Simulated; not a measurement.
Clean, relaxed (001) surface of Si$_{2}$W, space group I4/mmm (No. 139) (top face towards +c; atoms held fixed, by place in the list: 1, 2, 3, 4, 5, 6, 7, 8, 9, 10, 11, 12):

```yaml
crystal:
  lattice:
    - [6.38609, 0.00000, 0.00000]
    - [0.00000, 6.38609, 0.00000]
    - [0.00000, 0.00000, 23.48635]
  atoms:
    - { symbol: Si, position: [0.50000, 0.00000, 0.36191] }
    - { symbol: Si, position: [0.50000, 0.50000, 0.36191] }
    - { symbol: Si, position: [0.00000, 0.00000, 0.36191] }
    - { symbol: Si, position: [0.00000, 0.50000, 0.36191] }
    - { symbol: W, position: [0.25000, 0.75000, 0.41699] }
    - { symbol: W, position: [0.25000, 0.25000, 0.41699] }
    - { symbol: W, position: [0.75000, 0.75000, 0.41699] }
    - { symbol: W, position: [0.75000, 0.25000, 0.41699] }
    - { symbol: Si, position: [0.50000, 0.00000, 0.47207] }
    - { symbol: Si, position: [0.50000, 0.50000, 0.47207] }
    - { symbol: Si, position: [0.00000, 0.00000, 0.47207] }
    - { symbol: Si, position: [0.00000, 0.50000, 0.47207] }
    - { symbol: Si, position: [0.75000, 0.75000, 0.52582] }
    - { symbol: Si, position: [0.75000, 0.25000, 0.52582] }
    - { symbol: Si, position: [0.25000, 0.75000, 0.52582] }
    - { symbol: Si, position: [0.25000, 0.25000, 0.52582] }
    - { symbol: W, position: [0.50000, 0.50000, 0.58074] }
    - { symbol: W, position: [0.50000, 0.00000, 0.58074] }
    - { symbol: W, position: [0.00000, 0.50000, 0.58074] }
    - { symbol: W, position: [0.00000, 0.00000, 0.58074] }
    - { symbol: Si, position: [0.75000, 0.75000, 0.63518] }
    - { symbol: Si, position: [0.75000, 0.25000, 0.63518] }
    - { symbol: Si, position: [0.25000, 0.75000, 0.63518] }
    - { symbol: Si, position: [0.25000, 0.25000, 0.63518] }
```

Method: DFT PBE+D3(BJ), scalar-relativistic, plane waves, PAW. Plane waves to 420 eV, a k mesh through Γ of 5×5×1 on the computed 24-atom cell and Gaussian smearing (0.10 eV); no spin polarisation. The cell repeats along c with a dipole correction in the vacuum.

BCl2 is put at the bridge (Si-Si) at (0.25, 0.50) site, one adsorbate per 40.8 Å², and relaxed. The adsorption energy is E(slab + adsorbate) − E(slab) − E(free adsorbate, spin-polarised where open-shell). Heights count from the highest slab atom after relaxation. Bonded neighbours lie within 1.25 times the sum of covalent radii (1.35 for H) and, on that scale, within 12 % of the closest. With the adsorbate the cell is lengthened along c to keep the vacuum.

(1) How strongly does it bind, and where does its anchoring atom end?

(2) How high does its anchoring atom sit over the highest slab atom, and what is the shortest contact with the surface?

(3) The clean face has a work function of 4.51 eV. How does the adsorbate change it?

(4) Does the adsorbate stay in one piece?

Each end is the local minimum or symmetric point that its start leads to. The slab is only 6.5 Å thick, so the energies aren't converged with thickness.

Spin polarisation was left out, and a magnetic state may lie lower.

Results:

(1) -3.22 eV; at (0.25, 0.50), 2 bonded neighbours (Si).

(2) 1.63 Å; B–Si 2.16 Å.

(3) By +1.17 eV.

(4) Yes.

Wall-clock times, where recorded: PBE+D3(BJ) cell relaxation (3 atoms), 12 s on 4 threads; PBE+D3(BJ) relaxation (4 runs, 3 to 27 atoms), 44 s to 14 min each on 1 to 4 threads. They ran on Arm Neoverse V2 or Intel Xeon 6975P-C (Granite Rapids), where recorded. Launch command of the longest: `dft run input.yaml --threads 4 --pin off --max-ram 10240MiB --backend cpu --events-out ev --progress --plain --runs-dir out`. This isn't a like-for-like benchmark. Some hosts were shared with other jobs. The program was a development build.
